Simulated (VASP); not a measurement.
Here is a VASP 6.6.1 calculation.

INCAR

```
PREC = Accurate ; ENCUT = 600
EDIFF = 1E-6 ; ISMEAR = 0
SIGMA = 0.01 ; LREAL = False
LASPH = True ; NELM = 60
ALGO = Normal ; ISIF = 2
LWAVE = False ; LCHARG = False
ISPIN = 2 ; MAGMOM = 0.5 0 0 0 0
LORBIT = 11 ; LMAXMIX = 4
GGA = RE ; LUSE_VDW = True
AGGAC = 0.0 ; LHYPERFINE = True
AMIX = 0.2
```

Contents of KPOINTS:

```
regular mesh
0
Gamma
  7 7 7
```

File POSCAR:

```
KNbO3
1.0
    4.0291827800      0.0000000000      0.0000000000
    0.0000000000      4.0291827800      0.0000000000
    0.0000000000      0.0000000000      4.0291827800
Nb K O
1 1 3
Direct
    0.5000000000      0.5000000000      0.5000000000
    0.0000000000      0.0000000000      0.0000000000
    0.5000000000      0.5000000000      0.0000000000
    0.5000000000      0.0000000000      0.5000000000
    0.0000000000      0.5000000000      0.5000000000
```

Potentials or basis: VASP PAW PBE potentials, release 64 (Nb_pv, K_sv, O).

Run with:

```sh
$ cat potpaw_PBE.64/Nb_pv/POTCAR potpaw_PBE.64/K_sv/POTCAR potpaw_PBE.64/O/POTCAR > POTCAR
$ mpirun -np 1 vasp_std > vasp.out
```

(1) Estimate the pressure.

(2) Predict the net moment.

(3) Estimate the band gap on the k mesh.

## Answers

(1) 8.2 GPa.

(2) 0.00 μB per cell.

(3) 1.60 eV, indirect (least direct gap 2.08 eV).

Caveat: the PAW data sets were made with another functional, which shifts forces and pressure a little; an odd mesh through Γ misses points on the zone boundary, where band edges often lie.

The VASP run behind this (5 atoms in its input) needed 85 s of wall time on one MPI rank of Intel Xeon 6975P-C (Granite Rapids). The host was shared, so the time is rough.
